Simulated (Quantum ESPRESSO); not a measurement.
## Ge2Mo in Quantum ESPRESSO: convergence with density cutoff

Crystal: Ge2Mo.

```xyz
3
Lattice="-1.6601 1.6601 4.0932 1.6601 -1.6601 4.0932 1.6601 1.6601 -4.0932" Properties=species:S:1:pos:R:3 pbc="T T T"
Mo   -0.0233    0.0488    0.0135
Ge   -0.0387   -0.0198    2.7642
Ge    0.0197    0.0135    5.3995
```

The cell comes from a database or a generator and needn't be the stable form of this composition.

The cell isn't the ideal one: atoms moved at random, drawn with an rms of 0.05 Å.

```yaml
Program: Quantum ESPRESSO 7.5
Task: single point
Functional: LDA
Potentials_or_basis: GBRV 1.5 LDA
Cutoff: 612 eV
Density_cutoff: 2449 eV
k_mesh: 6 × 6 × 6
Occupations: methfessel-paxton, width 0.136 eV
Spin: no spin polarisation
```

These are the settings of the first run; the series varies density cutoff, with any setting tied to it.

Hardware: 1 thread of Arm Neoverse V1 (shared host).

```csv
density cutoff,"energy less the tightest run, at zero smearing (meV/atom)",SCF cycles,CPU time (s),peak memory (GiB)
180 Ry,-0.22,9,140,0.15
225 Ry,-0.27,9,140,0.17
270 Ry,0.00,9,140,0.19
315 Ry,0.03,9,140,0.21
360 Ry,0.01,9,140,0.23
450 Ry,-0.02,9,140,0.28
540 Ry,0.00,9,150,0.34
720 Ry,0.00,9,160,0.46
```

Against the tightest run, the energy stays within 1 meV/atom from 180 Ry on. The tightest run that finished is the yardstick and may itself not be fully converged.

Caveat, for the tightest run too: the k mesh is coarse (spacing up to 0.45 Å⁻¹), so the values aren't converged.
